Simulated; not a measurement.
# LaCu2: properties at the relaxed cell

One table from this session's results is given with a row withheld; the runs are named, their logs left out.

Computed with an electronic-structure code (DFT PBE, scalar-relativistic, plane waves, PAW, unless a step's input says otherwise).

1 further run of the same task is left out (set aside as unsound or not needed).

**The structure to begin with**

The structure is hexagonal, space group P6/mmm (No. 191). Conventional cell: a = 4.337 Å, b = 4.337 Å, c = 3.871 Å, α = 90.00°, β = 90.00°, γ = 120.00°. Around La (site symmetry 6/mmm) lie 12 Cu at 3.16 Å. Around Cu (site symmetry -6m2) lie 3 Cu at 2.50 Å.

As a file:

```cif
data_structure
_symmetry_space_group_name_H-M 'P6/mmm'
_symmetry_Int_Tables_number 191
_cell_length_a 4.3372
_cell_length_b 4.3372
_cell_length_c 3.8708
_cell_angle_alpha 90.000
_cell_angle_beta 90.000
_cell_angle_gamma 120.000
_cell_volume 63.06
loop_
_atom_site_label
_atom_site_type_symbol
_atom_site_symmetry_multiplicity
_atom_site_Wyckoff_symbol
_atom_site_fract_x
_atom_site_fract_y
_atom_site_fract_z
_atom_site_occupancy
La1 La 1 a 0.00000 0.00000 0.00000 1
Cu1 Cu 2 d 0.33333 0.66667 0.50000 1
```

This cell was relaxed beforehand with the same method: volume 21.02 Å³/atom, gap on the mesh none (metal).

The first run:

Contents of input.yaml:

```yaml
crystal:
  lattice:
    - [4.3371643478, 0.0, 0.0]
    - [-2.1685821739, 3.7560945056, 0.0]
    - [0.0, 0.0, 3.8708157049]
  atoms:
    - { symbol: La, position: [0.0, 0.0, 0.0] }
    - { symbol: Cu, position: [0.3333333333, 0.6666666667, 0.5] }
    - { symbol: Cu, position: [0.6666666667, 0.3333333333, 0.5] }
basis:
  ecutwfc: 420
kpoints:
  mp_grid: { grid: [12, 12, 12] }
  band_path:
    path:
      - [[0.0, 0.0, 0.0], [0.5, 0.0, 0.0], [0.33333333, 0.33333333, 0.0], [0.0, 0.0, 0.0], [0.0, 0.0, 0.5], [0.5, 0.0, 0.5], [0.33333333, 0.33333333, 0.5], [0.0, 0.0, 0.5]]
      - [[0.5, 0.0, 0.5], [0.5, 0.0, 0.0]]
      - [[0.33333333, 0.33333333, 0.5], [0.33333333, 0.33333333, 0.0]]
    npoints: 14
hamiltonian:
  xc: pbe
scf:
  occupations: { method: gaussian, width: 0.1 }
  n_extra_bands: 7
output:
  forces: true
  stress: true
  eigenvalues: true
  populations: true
  dos: { projected: true, de: 0.02, nscf_kmesh: { grid: [18, 18, 18] } }
  bader: true
  write_density: true
  write_potential: true
  elf: true
  volumetric_format: npy
```

Command:

```console
$ dft run input.yaml --threads 1 --pin off --max-ram 2560MiB --backend cpu --events-out ev --progress --plain --runs-dir out
```

Among the steps run: Bands, states and charges; Back to the database's cell; Point at V/V0 = 0.97; Point at V/V0 = 1.03; Volume × 0.94; The cell scaled to 1.06 of its volume; The cell scaled to 0.91 of its volume; Point at V/V0 = 1.10; Volume × 0.88.

One table of the session follows, with a row left open; its other results are not shown here.

It belongs to the step «Equation of state». 

| volume (Å³/atom) | energy above the lowest point (meV/atom) | pressure (GPa) |
| --- | --- | --- |
| 18.497 | 72.1 | 10.05 |
| 19.128 | 38.6 | 6.97 |
| 19.758 | ? | ? |
| 20.389 | 4.1 | 2.08 |
| 21.020 | 0.0 | 0.00 |
| 21.650 | 3.6 | -1.82 |
| 22.281 | 14.0 | -3.41 |
| 23.122 | 36.7 | -5.18 |

Estimate the missing values for volume (Å³/atom) = 19.758.

Worked estimate for «energy above the lowest point (meV/atom)». A straight line through the neighbours (19.128, 38.6) and (20.389, 4.1) gives 38.6 + (4.1 − 38.6) × (19.758 − 19.128) / (20.389 − 19.128) = 21.4; a parabola fitted to 4 rows on both sides gives 16.5.

As computed: energy above the lowest point (meV/atom): 16.6; pressure (GPa): 4.31. In «energy above the lowest point (meV/atom)» the line misses by +4.8 and the parabola by -0.1.

Caveats from the session: The projections leave out shells that the potentials don't hold, such as empty d states.

Wall-clock times with 3 atoms in the input, where recorded: PBE single point (2 runs), 15 to 52 s each; PBE fixed-volume relaxation (7 runs), 45 to 58 s each; PBE cell relaxation, 72 s. They ran on one thread of Intel Xeon Platinum 8375C (Ice Lake). This isn't a like-for-like benchmark. The hosts were shared with other jobs. The program was a development build.
